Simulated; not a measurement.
# LDA, PBE, PBEsol and r²SCAN on HgS

```
Hg S
1.0
     0.00000    2.92900    2.92900
     2.92900    0.00000    2.92900
     2.92900    2.92900    0.00000
Hg S
1 1
Direct
  0.00000 0.00000 0.00000
  0.75000 0.75000 0.75000
```

Atoms are numbered in the order listed.

The cell is COD entry 1011368, as deposited and not checked against the literature; nothing was relaxed.

Spin–orbit coupling is left out, though it moves levels of the heavy atoms by tenths of an eV or more.

One fixed cell is solved with several functionals by all-electron LAPW, scalar-relativistically. A positive pressure means that the functional wants a larger cell.

Settings: a Γ-centred 8×8×8 k mesh, Fermi–Dirac smearing of 0.02 eV, basis error target 1 meV/atom, no spin polarisation.

```tsv
setting	P (GPa)	lowest level at Γ above −25 eV, from the valence-band top or, without a gap, the Fermi level (eV)
PBE	?	-13.27
LDA	-1.48	-13.27
PBEsol	0.59	-13.28
r²SCAN	2.29	?
```

(1) What belongs in the row "PBE", column "P (GPa)"?

(2) What belongs in the row "r²SCAN", column "lowest level at Γ above −25 eV, from the valence-band top or, without a gap, the Fermi level (eV)"?

## Answers

(1) 4.05.

(2) -13.83.

Run times: 4 timed runs behind this (inputs of 2 atoms) took 11 to 25 s of wall time each, on one thread (processor not recorded). The program was a development build.
